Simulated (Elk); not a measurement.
Runs of Elk 11.2.3 (patched build) on FeO. Symmetry: I4/mmm, No. 139, tetragonal system. Conventional cell: a = 3.204 Å, b = 3.204 Å, c = 4.167 Å, α = 90.00°, β = 90.00°, γ = 90.00°. Fe (site symmetry 4/mmm) is surrounded by 6 O at 2.08 to 2.27 Å. Around O (site symmetry 4/mmm) lie 6 Fe at 2.08 to 2.27 Å. The cell comes from a database or a generator and needn't be the stable form of this composition.

```tsv
task	level	U	k mesh	double counting (1 fully localised limit, 2 around mean field)	tasks	dft+u	wplot	band path	gap on the mesh (eV)	moment (μB)
density of states	PBEsol+U	Fe d U = 2 eV	9 × 9 × 9	FLL	[0, 10]	[[1, 1], [1, 2, 0.073499, 0.0]]	200,100,1,m0.6,0.5	-	none	4.00
density of states	PBEsol+U	Fe d U = 4 eV	9 × 9 × 9	FLL	[0, 10]	[[1, 1], [1, 2, 0.146997, 0.0]]	200,100,1,m0.6,0.5	-	none	2.00
density of states	PBEsol	-	9 × 9 × 9	-	[0, 10]	-	200,100,1,m0.6,0.5	-	none	4.00
density of states	PBEsol+U	Fe d U = 6 eV	9 × 9 × 9	FLL	[0, 10]	[[1, 1], [1, 2, 0.220496, 0.0]]	200,100,1,m0.6,0.5	-	none	(a)
band structure	PBEsol	-	12 × 12 × 12	-	[0, 21]	-	-	G-X-Y-S-G-Z-S1-N-P-Y1-Z	-	4.00
band structure	LDA	-	12 × 12 × 12	-	[0, 21]	-	-	G-X-Y-S-G-Z-S1-N-P-Y1-Z	-	4.00
```

Alike in all rows: potentials or basis APW+lo; spin collinear, ferromagnetic start; cell as given; smearing fermi-dirac 0.05 eV; rgkmax 8.

Problem. Fill in the values left out.

Solution. (a) 4.03.

Caveats: no other magnetic states were tried; a cell with one magnetic atom can't hold antiferromagnetic order, which such compounds often take; semilocal functionals often make such compounds metallic where correlation or magnetic order opens a gap, which also shifts bond lengths (some runs); the moments came out against the seed fields (some runs); their overall sign has no meaning (some runs).

A gap of «none» marks a metal or a gap under the smearing width.

Timing: 6 timed runs behind this (inputs of 2 atoms) took 4.4 to 22 min of wall time each (median 8.3 min), on 2 threads of Arm Neoverse V1 or Arm Neoverse V2. Of these: PBEsol band structure, 11 min; LDA band structure, 11 min. Launch command: `OMP_NUM_THREADS=2 elk`. Each time covers all that its run computed. The hosts were shared with other jobs.
